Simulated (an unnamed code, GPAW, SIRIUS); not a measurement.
# PBEsol bulk modulus of 9 crystals in 4 set-ups

The same calculation (PBEsol, Γ-centred k mesh with a spacing near 0.25 Å⁻¹, Fermi-Dirac smearing of 0.05 eV, no spin-orbit coupling) was run on each cell with:

- A: SIRIUS, PseudoDojo 0.4.1 PBEsol standard (scalar relativistic), cutoffs 960 to 1333 eV
- B: GPAW, PAW data sets generated for this functional, cutoffs 600 to 800 eV
- C: unnamed-code LAPW, all-electron LAPW, scalar-relativistic
- D: SIRIUS, all-electron FP-LAPW

Moduli come from Birch-Murnaghan fits over scaled cells with fixed shape and fractions, which off cubic symmetry can lie above the relaxed values. Among the elements in a form other than the usual one at room conditions: Ga, As. Not every cell is the stable form of its formula. Spin polarisation and spin-orbit coupling are off unless named. Started with parallel moments: Ni.

```csv
crystal,A (GPa),B (GPa),C (GPa),D (GPa)
"NbRh (P4/mmm, 2 atoms)",243.20,242.06,243.25,243.00
BiTe (Fm-3m),53.16,53.24,53.04,52.62
TaN (Fm-3m),355.45,356.49,354.16,356.01
"Ga (Cmcm, 2 atoms)",?,63.42,61.64,62.05
"In (I4/mmm, 1 atom)",44.38,45.14,44.27,43.89
As (Pm-3m),90.92,91.96,90.95,90.56
HfN (F-43m),204.19,204.23,201.24,201.69
Ni (Fm-3m),?,234.80,231.65,234.89
"TiAl (P-6m2, 2 atoms)",?,111.83,111.61,111.45
```

Q: Estimate what A gave in the places left open.

A: In the rows shown A lies +0.40 % from the mean of the all-electron results in the median. The runs gave Ga 61.43 GPa (-0.67 %); Ni 230.72 GPa (-1.09 %); TiAl 111.99 GPa (+0.41 %). The figures use the values as printed, and the reference carries errors of its own.

Wall time of the runs: PBEsol equation of state in the unnamed code (9 runs), 18 s to 4 min each on 1 to 2 threads. They ran on various AMD EPYC, Arm Neoverse and Intel Xeon processors. The hosts were shared with other jobs. The unnamed code was a development build.
